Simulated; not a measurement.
SrSi3Au: energy above given cell and pressure as volume ratio varies

Plane-wave density functional theory, PAW datasets, Gaussian smearing 0.05 eV: equation of state, the given cell scaled in volume with shape and atoms relaxed at each volume. The results are calculated, by an electronic-structure code.

The cell before it is scaled or strained (space group I4mm, No. 107):
```
CELL_PARAMETERS angstrom
-2.20600 2.20600 4.98350
2.20600 -2.20600 4.98350
2.20600 2.20600 -4.98350
ATOMIC_POSITIONS crystal
Au 0.63290 0.63290 0.00000
Si 0.38000 0.38000 0.00000
Si 0.25560 0.75560 0.50000
Si 0.75560 0.25560 0.50000
Sr 0.99850 0.99850 0.00000
```

Settings of every row: paw set soft_2; functional r2SCAN; spin treatment none; moment partition spheres; spin axis none; wave cutoff 500 eV; k mesh 10x10x10; symmetry use detected.

Atom hubbard u: 0 on all atoms.

Limits: no spin-orbit coupling, which can matter with elements this heavy; the cell comes from a prototype or a list of computed structures and needn't be the stable phase.

```csv
row,volume ratio,V (Å³/atom),energy above given cell (meV per atom),pressure (GPa)
1,0.96,18.626,9.38,4.036
2,0.98,19.014,2.25,1.903
3,1,19.402,0,0
4,1.02,19.79,?,?
5,1.04,20.178,8.06,-3.197
6,1.07,20.761,23.31,-5.139
```

Question: what energy above given cell and pressure should row 4 give?

Worked fit of energy above given cell. Take u = (V_r/V)^(2/3) − 1 with V_r = 19.402 Å³ an atom, which is twice the finite (Eulerian) strain; such expansions in the strain, on which the Birch-Murnaghan equation of state is built, carry the rest volume and the bulk modulus. The shown rows have u = 0.02759, 0.01356, 0, -0.02581, -0.04413. Least squares give energy above given cell = 0.035 + 4.12 × u + 12067.4 × u² meV per atom; a straight line predicts inner rows, each left out in turn, worse (root mean square 7 against 0.12 meV per atom). The rows lie off it by 0.05, -0.06, -0.04, 0.09, -0.04 (root mean square 0.059 meV per atom). Its lowest point lies at u = -0.0002, or V = 19.41 Å³ an atom, and the curvature there gives the bulk modulus with shape and atoms relaxed, B = (4/9)(1 + u)² E″(u)/V = 88.5 GPa. The withheld row has u = -0.01311, so the fit gives 0.035 + 4.12 × (-0.01311) + 12067.4 × (-0.01311)² = 2.06 meV per atom.

The calculation gave 2.1 meV per atom. The fit lies 0.04 meV per atom (1.9 % of the value, 0.17 % of the column's range) below it; its largest miss of a shown row is 0.09 meV per atom.

Worked fit of pressure. Take u = (V_r/V)^(2/3) − 1 with V_r = 19.402 Å³ an atom, which is twice the finite (Eulerian) strain; such expansions in the strain, on which the Birch-Murnaghan equation of state is built, carry the rest volume and the bulk modulus. The shown rows have u = 0.02759, 0.01356, 0, -0.02581, -0.04413. Least squares give pressure = 0.0014 + 134.744 × u + 414.56 × u² GPa; a straight line predicts inner rows, each left out in turn, worse (root mean square 0.24 against 0.004 GPa). The rows lie off it by 0.001, -0.002, -0.001, 0.003, -0.001. The pressure vanishes at u = -0.0000, or V = 19.4 Å³ an atom, and there the bulk modulus with shape and atoms relaxed is B = −V dP/dV = (2/3)(1 + u) dP/du = 89.8 GPa. The withheld row has u = -0.01311, so the fit gives 0.0014 + 134.744 × (-0.01311) + 414.56 × (-0.01311)² = -1.694 GPa.

The calculation gave -1.694 GPa. The fit meets it to the printed digit.

Wall time of the runs with 5 atoms in the input, where recorded: r2SCAN fixed-volume relaxation (5 runs), 16 to 18 s each; r2SCAN single point, 29 s. They ran on 4 threads of AMD EPYC 9R45 (Zen 5). Launch command: `dft run input.yaml --threads 4 --pin off --max-ram 7168MiB --backend cpu --events-out ev --progress --plain --runs-dir out`. This isn't a like-for-like benchmark. The hosts were shared, so the times are rough. The program was a development build.
